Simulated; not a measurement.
**ScAl: computed properties**

These are results of DFT PBE, scalar-relativistic, plane waves, PAW, not measurements.

Plane waves to 420 eV, a k mesh through Γ of 12×12×12 on the computed 2-atom cell and Gaussian smearing (0.10 eV); no spin polarisation.

The structure is relaxed at this level of theory with its symmetry kept. Whether it is the stable form of this composition wasn't checked.

```
CELL_PARAMETERS angstrom
3.37910 0.00000 0.00000
0.00000 3.37910 0.00000
0.00000 0.00000 3.37910
ATOMIC_POSITIONS crystal
Sc 0.50000 0.50000 0.50000
Al 0.00000 0.00000 0.00000
```

Question: Formation energy from the elements' standard states (uncorrected)?

Answer: -0.448 eV/atom.

Question: Density of states at the Fermi level?

Answer: 0.78 states/eV per cell.

Question: Löwdin character within 0.5 eV of the Fermi level?

Answer: Sc 3d 75 %, Al 3p 12 %.

Question: Bader charges (e)?

Answer: Sc (1 in the cell) 1.16, Al (1 in the cell) -1.16.

Run times: 3 timed runs behind this took 1.9 to 19 s of wall time each, on one thread of Intel Xeon Platinum 8259CL (Skylake/Cascade Lake), where recorded. For example: PBE single point, 19 s. Some hosts were shared with other jobs. The program was a development build.
